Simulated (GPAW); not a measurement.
Set up this calculation in GPAW 26.7.0, as an ASE script.

- Task: single point
- Functional: LDA
- Potentials or basis: the program's PAW data sets (release 1.2.1) made for this functional
- Cutoff: 450 eV
- Basis: pw
- k mesh: 4 × 4 × 7
- Occupations: fermi-dirac, width 0.05 eV
- Spin: no spin polarisation
- Maxiter: 120
- Convergence: default

The system is As2Ru (Anduoite).

```
Ru As
1.0
     5.42790    0.00000    0.00000
     0.00000    6.18340    0.00000
     0.00000    0.00000    2.96850
Ru As
2 4
Cartesian
  2.7140 3.0917 1.4843
  0.0000 0.0000 0.0000
  1.7912 5.3585 1.4843
  3.6367 0.8249 1.4843
  4.5052 3.9166 0.0000
  0.9227 2.2668 0.0000
```

One way to write it, as run:

run.py

```python
from ase import Atoms
from ase.dft.bandgap import bandgap
from ase.io import write
from ase.units import GPa
from gpaw import GPAW, PW

atoms = Atoms(['Ru', 'Ru', 'As', 'As', 'As', 'As'],
              cell=[[5.4279, 0.0, 0.0],
                    [0.0, 6.1834, 0.0],
                    [0.0, 0.0, 2.9685]],
              scaled_positions=[[0.5, 0.5, 0.5],
                                [0.0, 0.0, 0.0],
                                [0.33, 0.8666, 0.5],
                                [0.67, 0.1334, 0.5],
                                [0.83, 0.6334, 0.0],
                                [0.17, 0.3666, 0.0]],
              pbc=True)

calc = GPAW(mode=PW(450),
            xc='LDA',
            kpts={'size': (4, 4, 7), 'gamma': True},
            occupations={'name': 'fermi-dirac', 'width': 0.05},
            nbands=46,
            maxiter=120,
            txt='gpaw.txt')
atoms.calc = calc
energy = atoms.get_potential_energy()
forces = atoms.get_forces()
stress = atoms.get_stress()
calc.write('gs.gpw')
write('result.traj', atoms)
print(f'Energy: {energy:.6f} eV')
print('Forces (eV/A):')
print(forces.round(4))
print('Stress (GPa):', (stress / GPa).round(3))
print('Fermi level:', round(calc.get_fermi_level(), 4), 'eV')
print(f'Gap: {bandgap(calc)[0]:.4f} eV, direct: {bandgap(calc, direct=True)[0]:.4f} eV')
```

Potentials or basis: the program's PAW data sets (release 1.2.1) made for this functional, pw.

Launch:

```sh
$ OMP_NUM_THREADS=1 python run.py
```

Results of the run:

```yaml
Pressure: -4.4 GPa
Largest_force: 0.241 eV/Å
Band_gap_on_the_k_mesh: 0.45 eV, indirect (least direct gap 0.80 eV)
```

Caveat: the cutoff is short for stress and forces, so pressures can be off by a GPa or more; an odd mesh through Γ misses points on the zone boundary, where band edges often lie.

It took 64 s on 1 thread of Arm Neoverse V2 (shared host), peak memory 0.23 GiB.
